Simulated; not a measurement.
**SnPt3: do energies and stresses tell the same story?**

Method: DFT PBEsol, scalar-relativistic, plane waves, PAW.

Plane waves to 420 eV, a k mesh through Γ of 10×10×10 on the computed 4-atom cell and Gaussian smearing (0.10 eV); no spin polarisation.

Relaxed cell: Pm-3m, a = 4.006 Å, b = 4.006 Å, c = 4.006 Å, α = 90.00°, β = 90.00°, γ = 90.00°, 4 atoms in the primitive cell. Whether it is the stable form of this composition wasn't checked.

Energies at zero smearing and pressures from the stress tensor, at volumes with shape and atoms relaxed:
```json
{"V (Å³/atom)": "14.147", "E − E(first) (meV/atom)": "0.00", "P (GPa)": "41.16"}
{"V (Å³/atom)": "14.630", "E − E(first) (meV/atom)": "-103.13", "P (GPa)": "27.80"}
{"V (Å³/atom)": "15.112", "E − E(first) (meV/atom)": "-169.61", "P (GPa)": "16.73"}
{"V (Å³/atom)": "15.594", "E − E(first) (meV/atom)": "-205.70", "P (GPa)": "7.56"}
{"V (Å³/atom)": "16.077", "E − E(first) (meV/atom)": "-216.65", "P (GPa)": "-0.03"}
{"V (Å³/atom)": "16.559", "E − E(first) (meV/atom)": "-206.80", "P (GPa)": "-6.29"}
{"V (Å³/atom)": "17.041", "E − E(first) (meV/atom)": "-179.80", "P (GPa)": "-11.45"}
{"V (Å³/atom)": "17.684", "E − E(first) (meV/atom)": "-122.32", "P (GPa)": "-16.92"}
```

Q: Check P = −dE/dV between neighbouring volumes, and get the bulk modulus from the pressures alone.

A: With 1 eV/Å³ = 160.2 GPa:
```
middle V (Å³/atom)  −ΔE/ΔV (GPa) mean P (GPa)
            14.389        34.259        34.480
            14.871        22.085        22.265
            15.353        11.989        12.145
            15.836         3.636         3.767
            16.318        -3.270        -3.159
            16.800        -8.969        -8.873
            17.363       -14.322       -14.188
```

The two differ by 0.22 GPa at most. The mean of two end pressures misses the average over a step by about ΔV² P″/12, up to 0.21 GPa here; with that taken off 0.02 GPa remains. Around V = 16.077 Å³/atom, the two neighbours give B = −V ΔP/ΔV = 16.077 × 13.85 / 0.965 = 230.9 GPa, against B0 = 229.4 GPa from the Birch–Murnaghan fit of the energies.

Spin–orbit coupling is left out, which can shift energies with elements as heavy as these.

Wall-clock times with 4 atoms in the input, where recorded: PBEsol single point (5 runs), 15 to 99 s each; PBEsol cell relaxation, 69 s. They ran on one thread of Intel Xeon at 2.5 GHz (Skylake/Cascade Lake). Launch command: `dft run input.yaml --threads 1 --pin off --max-ram 2560MiB --backend cpu --events-out ev --progress --plain --runs-dir out`. The times give a sense of scale, and aren't a controlled comparison. The hosts were shared with other jobs. The program was a development build.
